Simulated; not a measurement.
## Which way does CaO + HgSe ⇌ CaSe + HgO run?

Plane-wave DFT with scalar-relativistic PAW potentials, cutoff 420 eV, Γ-centred meshes chosen by cell and gap, Gaussian smearing with energies taken to zero width. Every cell was relaxed (cell and atoms) in a run of its own, within the symmetry of its start. Functional: PBEsol.

Total energies hold large constants for each element; a whole number of eV per atom of each element is taken off below, which cancels in a balanced reaction.

| compound | lowest structure computed | structures tried | V (Å³/atom) | gap on mesh (eV) | E (eV per formula unit, common shift removed) |
| --- | --- | --- | --- | --- | --- |
| CaO | Fm-3m | 2 | 13.54 | 3.54 | -6.1049 |
| HgSe | F-43m | 3 | 28.85 | 0.00 | -0.6303 |
| CaSe | Fm-3m | 3 | 25.28 | 1.88 | -4.0400 |
| HgO | P3_121 | 3 | 16.49 | 1.43 | -1.0168 |

Question: Work out the reaction energy at 0 K.

Answer: ΔE = E(CaSe) + E(HgO) − E(CaO) − E(HgSe) = 1.678 eV, or 162 kJ per mole of reaction (420 meV/atom). The left side is lower: Ca takes O and Hg takes Se. Pauling's electronegativities (Ca 1.0, Hg 2.0; O 3.44, Se 2.55) would pair Ca with O, the most ionic bond; the result follows that. All four are computed as solids; where they are solids at ordinary conditions entropy changes little. A lower structure that wasn't tried would shift the value, and mixed crystals may lie lower than either side. This functional puts HgO lowest in P3_121, which isn't its usual phase at room temperature.

Spin-orbit coupling is left out, which matters for the bands of heavy elements.

Timing: 4 timed runs behind this (PBEsol cell relaxation; inputs of 2 to 6 atoms) took 2.1 to 23 s of wall time each, on 1 to 4 threads of various AMD EPYC and Arm Neoverse processors. Launch command of the longest: `dft run input.yaml --threads 1 --pin off --max-ram 2560MiB --backend cpu --events-out ev --progress --plain --runs-dir out`. The hosts were shared with other jobs. The program was a development build.
